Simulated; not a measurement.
Zr₂AlSi: computed properties

All numbers below come from DFT r2SCAN, scalar-relativistic, plane waves, PAW.

Settings: cutoff 500 eV, Γ-centred mesh 12×12×12 on the computed 4-atom cell, Gaussian smearing of 0.10 eV; no spin polarisation.

The structure is relaxed at this level of theory with its symmetry kept. Whether it is the stable form of this composition wasn't checked.

```cif
data_structure
_symmetry_space_group_name_H-M 'Amm2'
_symmetry_Int_Tables_number 38
_cell_length_a 3.8482
_cell_length_b 3.8326
_cell_length_c 10.1879
_cell_angle_alpha 90.000
_cell_angle_beta 90.000
_cell_angle_gamma 90.000
_cell_volume 150.26
loop_
_atom_site_label
_atom_site_type_symbol
_atom_site_symmetry_multiplicity
_atom_site_Wyckoff_symbol
_atom_site_fract_x
_atom_site_fract_y
_atom_site_fract_z
_atom_site_occupancy
Zr1 Zr 2 a 0.00000 0.50000 0.35505 1
Zr2 Zr 2 b 0.50000 0.00000 0.14532 1
Al1 Al 2 a 0.00000 0.50000 0.07786 1
Si1 Si 2 b 0.50000 0.00000 0.42177 1
```

| Item | Value |
| --- | --- |
| Space group | Amm2 (No. 38) |
| Volume per atom | 18.78 Å³ |
| Formation energy from the elements' standard states (uncorrected) | -0.789 eV/atom |
| Generalised Kohn–Sham band gap | none (metal) |
| Density of states at the Fermi level | 1.89 states/eV per cell |
| Löwdin character within 0.5 eV of the Fermi level | Zr 4d 84 %, Al 3p 7 % |
| Bader charges (e) | Zr (1 in the cell) 1.30, Zr (1 in the cell) 1.15, Al (1 in the cell) -0.13, Si (1 in the cell) -2.32 |

Run times: 4 timed runs behind this took 3 s to 7 min of wall time each, on 1 to 4 threads (processor not recorded). Among them: r2SCAN single point, 7 min on one thread. Launch command of the longest: `dft run input.yaml --threads 1 --pin off --max-ram 2560MiB --backend cpu --events-out ev --progress --plain --runs-dir out`. The program was a development build.
